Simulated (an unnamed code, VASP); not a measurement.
# Sc3Al in VASP and in the unnamed code

```
Sc Al
1.0
     4.32832    0.00000    0.00000
     0.00000    4.32832    0.00000
     0.00000    0.00000    4.32832
Sc Al
3 1
Direct
  0.50000 0.00000 0.50000
  0.00000 0.50000 0.50000
  0.50000 0.50000 0.00000
  0.00000 0.00000 0.00000
```

Alike in both runs: task single point; functional r2SCAN; k mesh 10 × 10 × 10; occupations gaussian, width 0.1 eV; no spin polarisation.

```csv
,VASP,unnamed code
version,VASP 6.6.1,unnamed code
potentials or method,"VASP PAW PBE potentials, release 64 (Sc_sv, Al)","scalar-relativistic, plane waves, PAW"
plane-wave cutoff (eV),520,500
valence electrons in the cell,36,36
```

VASP gave:

- gap on the k mesh at the Fermi level (eV): none
- pressure (GPa): 5.2

Q: Which values does the unnamed code return?

A: gap on the k mesh at the Fermi level (eV): none; pressure (GPa): 5.0.

A gap of «none» marks a metal or a gap that the smearing closes.

Caveats: the PAW data sets were made with another functional, which shifts forces and pressure a little (VASP).

Cost of the runs:

- unnamed code: 32 s of wall time on 1 thread (processor not recorded), started by `dft run input.yaml --threads 1 --pin off --max-ram 1331MiB --backend cpu --events-out ev --progress --plain --runs-dir out`.

Each time is that of a single run on a host shared with other jobs, which can slow it. A run may also have computed things that aren't shown. The unnamed code was a development build.
